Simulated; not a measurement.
# W: from pressures at one cell to lattice constants

```xyz
1
Lattice="0.0000 2.0300 2.0300 2.0300 0.0000 2.0300 2.0300 2.0300 0.0000" Properties=species:S:1:pos:R:3 pbc="T T T"
W     0.0000    0.0000    0.0000
```

The conventional cell has a = 4.060 Å, b = 4.060 Å, c = 4.060 Å, α = 90.00°, β = 90.00°, γ = 90.00°. W (atom 1) is surrounded by 12 W at 2.87 Å.

The geometry is COD entry 1534935, unchecked; take it as a test cell.

Spin–orbit coupling is left out, though it moves levels of the heavy atoms by tenths of an eV or more.

All-electron LAPW, scalar-relativistic.

Numerical set-up: a Γ-centred 14×14×14 k mesh, Fermi–Dirac smearing of 0.05 eV, basis error target 0.25 meV/atom, no spin polarisation.

With PBE, a Birch–Murnaghan fit over five volumes gives V0 = 16.45 Å³/atom, B0 = 282.7 GPa and B0′ = 4.13. At the listed cell (16.73 Å³/atom) the functionals give these pressures:

```
functional  P (GPa)
       PBE    -4.57
       LDA   -17.68
    PBEsol   -12.52
    r²SCAN    -8.76
```

(1) Taking the stiffness at this cell, B = B0 + B0′P = 263.8 GPa, to hold for all functionals, estimate each one's zero-pressure volume for this shape.

(2) A second LDA run at V/V(cell) = 0.96 gives -7.04 GPa. Use both LDA points to improve its estimate.

(3) A second r²SCAN run at V/V(cell) = 1.04 gives -18.19 GPa. Use both r²SCAN points to improve its estimate.

## Answers

(1) Murnaghan's form from the cell, V0 = V (1 − B0′P/B)^(−1/B0′), gives LDA 15.77, PBEsol 16.02, r²SCAN 16.22 Å³/atom, against 16.45 for PBE; in length, LDA -1.4 %, PBEsol -0.9 %, r²SCAN -0.5 % from PBE. Each functional's own stiffness differs, by 20 to 30 % at times, and the shifts of volume are uncertain by as much.

(2) The mean modulus over that step is −ΔP/Δln V = 261 GPa. A Murnaghan curve with the same B0′ through both points has B0 = 312 GPa and V0 = 15.69 Å³/atom, which replaces the first estimate of 15.77.

(3) The mean modulus over that step is −ΔP/Δln V = 240 GPa. A Murnaghan curve with the same B0′ through both points has B0 = 297 GPa and V0 = 16.21 Å³/atom, which confirms the first estimate of 16.22.

Timing: 18 timed runs behind this took 9.6 to 28 s of wall time each (median 20 s), on one thread of various Arm Neoverse and Intel Xeon processors. Launch command of the longest: `dft run input.yaml --threads 1 --pin off --max-ram 2048MiB --backend cpu --events-out ev --progress --plain --runs-dir out`. The hosts were shared with other jobs. The program was a development build.
